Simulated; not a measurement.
AlGaP2: P on a Ga site

Theory: DFT PBE, scalar-relativistic, plane waves, PAW. (420 eV cutoff, 2×2×2 k-mesh, shifted by half a step, Gaussian smearing of 0.01 eV, collinear spin in charge +1 alone)

Host crystal, relaxed:

```xyz
4
Lattice="3.8961 0.0000 0.0000 0.0000 3.8961 0.0000 0.0000 0.0000 5.5020" Properties=species:S:1:pos:R:3 pbc="T T T"
Al    1.9480    1.9480    2.7510
Ga    0.0000    0.0000    0.0000
P     0.0000    1.9480    1.3819
P     1.9480    0.0000    4.1201
```

Supercell of 32 atoms, rows in host cell vectors: -2 0 1; 2 0 1; 0 2 -1. Atoms relax at the host's cell from a start displaced at random by 0.05 Å near the defect, so other minima may exist. The cell is small, so energies carry finite-size errors of tenths of an eV. The host's Kohn–Sham gap is 1.63 eV.

Defect: P on a Ga site at (0.000, 0.000, 0.000) of the host cell, charge +1.

(1) Give the relaxed supercell.

Answers

(1)
```
CELL_PARAMETERS angstrom
-7.79215 0.00000 5.50200
7.79215 0.00000 5.50200
0.00000 7.79215 -5.50200
ATOMIC_POSITIONS crystal
Al 0.00270 0.74946 0.25156
Al 0.75011 0.49677 0.74623
Al 0.24978 0.50229 0.25154
Al 0.74994 0.99699 0.24620
Al 0.50268 0.74968 0.75177
Al 0.99708 0.24967 0.74622
Al 0.49729 0.24975 0.24614
Al 0.25002 0.00244 0.75185
P 0.25014 0.74970 0.99930
Ga 0.99622 0.49603 0.49838
Ga 0.50344 0.50240 0.99891
Ga 0.00300 0.00324 0.99891
Ga 0.74999 0.74974 0.49898
Ga 0.25004 0.24970 0.49898
Ga 0.75012 0.24958 0.99907
Ga 0.49706 0.99688 0.49968
P 0.75201 0.75027 0.24882
P 0.50220 0.50032 0.74904
P 0.00044 0.50011 0.25046
P 0.49650 0.99639 0.24540
P 0.24994 0.74974 0.75306
P 0.74904 0.24874 0.74772
P 0.25063 0.25175 0.24893
P 0.00058 0.00180 0.74891
P 0.00385 0.74949 0.99888
P 0.74779 0.49764 0.49751
P 0.24967 0.50299 0.99880
P 0.75095 0.99905 0.99896
P 0.49914 0.74901 0.50030
P 0.99793 0.24762 0.49757
P 0.49961 0.25046 0.99892
P 0.24926 0.99892 0.50041
```
Around the defect: 4 P at 2.35 Å. The run ended with a moment of 0.50 μB, which may not be the ground spin state.

Wall times with 32 atoms in the input, where recorded: PBE single point, 7.1 s on 4 threads of Arm Neoverse V2; PBE relaxation (3 runs), 18 to 48 s each on 4 threads of AMD EPYC 9R45 (Zen 5). Launch command of the longest: `dft run input.yaml --threads 4 --pin off --max-ram 10240MiB --backend cpu --events-out ev --progress --plain --runs-dir out`. Each time covers all that its run computed. The machines were shared with other jobs. The program was a development build.
